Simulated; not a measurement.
ScCuO$_{2}$: pressure against volume, fitted

```
CELL_PARAMETERS angstrom
1.60775 0.92823 5.69633
-1.60775 0.92823 5.69633
0.00000 -1.85647 5.69633
ATOMIC_POSITIONS crystal
Sc 0.50000 0.50000 0.50000
Cu 0.00000 0.00000 0.00000
O 0.10520 0.10520 0.10520
O 0.89480 0.89480 0.89480
```

Atoms are numbered in the order listed.

The geometry is COD entry 1539824, unchecked; take it as a test cell.

All numbers below come from DFT, PBEsol, all-electron LAPW, scalar-relativistic.

Sampling and basis: a Γ-centred 12×12×12 k mesh, Fermi–Dirac smearing of 0.05 eV, basis error target 1 meV/atom, no spin polarisation.

The cell is scaled evenly. Fractional coordinates are held (clamped ions).

| V (Å³/atom) | P (GPa) |
| --- | --- |
| 12.241 | 3.66 |
| 12.496 | 0.24 |
| 12.624 | -1.34 |
| 12.752 | -2.83 |
| 12.879 | -4.24 |
| 13.007 | -5.58 |
| 13.262 | -8.05 |
| 13.517 | -10.26 |

(1) Fit a third-order Birch–Murnaghan curve to the pressures.

(2) Predict the pressure at the withheld volume, 11.986 Å³/atom.

## Answers

(1) P = (3B0/2)(y^(7/2) − y^(5/2))[1 + (3/4)(B0′ − 4)(y − 1)] with y = (V0/V)^(2/3) fits within 0.01 GPa for V0 = 12.515 Å³/atom, B0 = 157.6 GPa and B0′ = 4.36.

(2) There y = 1.0292, so the fit gives 7.48 GPa; the run gave 7.47 GPa.

Cost: 9 timed runs behind this (inputs of 4 atoms) took 3.1 to 7.1 min of wall time each (median 5.3 min), on one thread of various Arm Neoverse and Intel Xeon processors. Launch command: `dft run input.yaml --threads 1 --pin off --max-ram 4096MiB --backend cpu --events-out ev --progress --plain --runs-dir out`. The hosts were shared, so the times are rough. The program was a development build.
